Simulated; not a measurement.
How Ta2Ni stores the work of compression

Theory: DFT PBEsol, scalar-relativistic, plane waves, PAW. Run with 420 eV cutoff, 10×10×10 k-mesh, Gaussian smearing of 0.10 eV, no spin polarisation.

The relaxed crystal:

```
CELL_PARAMETERS angstrom
-3.08071 3.08071 2.40467
3.08071 -3.08071 2.40467
3.08071 3.08071 -2.40467
ATOMIC_POSITIONS crystal
Ta 0.15879 0.65879 0.81758
Ta 0.65879 0.84121 0.50000
Ta 0.84121 0.34121 0.18242
Ta 0.34121 0.15879 0.50000
Ni 0.75000 0.75000 0.00000
Ni 0.25000 0.25000 0.00000
```

Cell and atoms were relaxed at each target pressure within the start's symmetry (I4/mcm), at zero temperature; other phases can be more stable under pressure. H = E + PV with P the target; E is the free energy at the smearing used, whose derivative the pressure is, per atom and counted from zero pressure. Spin polarisation was left out, and a magnetic state may lie lower.

Spin–orbit coupling is left out, which can shift energies with elements as heavy as these.

| P (GPa) | V (Å³/atom) | E − E0 (meV) | H − H0 (meV) |
| --- | --- | --- | --- |
| 0 | 15.215 | 0.0 | 0.0 |
| 1 | 15.150 | 0.2 | 94.8 |
| 4 | 14.965 | 3.1 | 376.7 |
| 12 | 14.520 | 25.0 | 1112.5 |
| 25 | 13.914 | 94.0 | 2265.1 |
| 50 | 13.006 | 302.8 | 4361.6 |
| 90 | 11.970 | 747.9 | 7471.6 |

Task: Thermodynamics gives dH/dP = V along a relaxed path. Integrate V over P by the trapezoid rule and compare with the computed enthalpies.

Result: With 1 eV/Å³ = 160.22 GPa, each step adds the mean volume times ΔP / 160.22:
```tsv
P (GPa)	∫V dP (meV)	H − H0 (meV)	difference (meV)
1	94.8	94.8	0.0
4	376.7	376.7	0.0
12	1112.8	1112.5	0.3
25	2266.3	2265.1	1.3
50	4366.6	4361.6	5.0
90	7484.2	7471.6	12.7
```

V(P) curves upward, so the trapezoid rule runs high; integrating a smooth curve through the same points (P as a polynomial of degree 4 in ln V) puts that excess at about 12.7 meV at 90 GPa, against the 12.7 meV found.

Task: At 90 GPa, how much of the enthalpy change is stored energy and how much is the PV term?

Result: E rises by 748 meV/atom and PV is 90 × 11.970 / 160.22 = 6724 meV/atom, so PV makes 90 % of ΔH. So between rival structures at high pressure a small difference in volume can outweigh the difference in energy: 1 % of this volume is worth 67.2 meV/atom at this pressure.

Task: What bulk modulus do the lowest pressures give?

Result: From the pressures that the runs reached, -1.02 GPa (15.281 Å³) and 1.00 GPa (15.150 Å³), B = −ΔP/Δln V = 2.02 / 0.0086 = 233 GPa, a mean over that range.

Run times: 8 of the runs behind this (inputs of 6 atoms) took 96 s to 3.4 min of wall time each (median 1.9 min), on one thread of Arm Neoverse V1 or Arm Neoverse V2. Among them: PBEsol cell relaxation, 3.4 min. Launch command: `dft run input.yaml --threads 1 --pin off --max-ram 2560MiB --backend cpu --events-out ev --progress --plain --runs-dir out`. The hosts were shared, and the program was a development build.
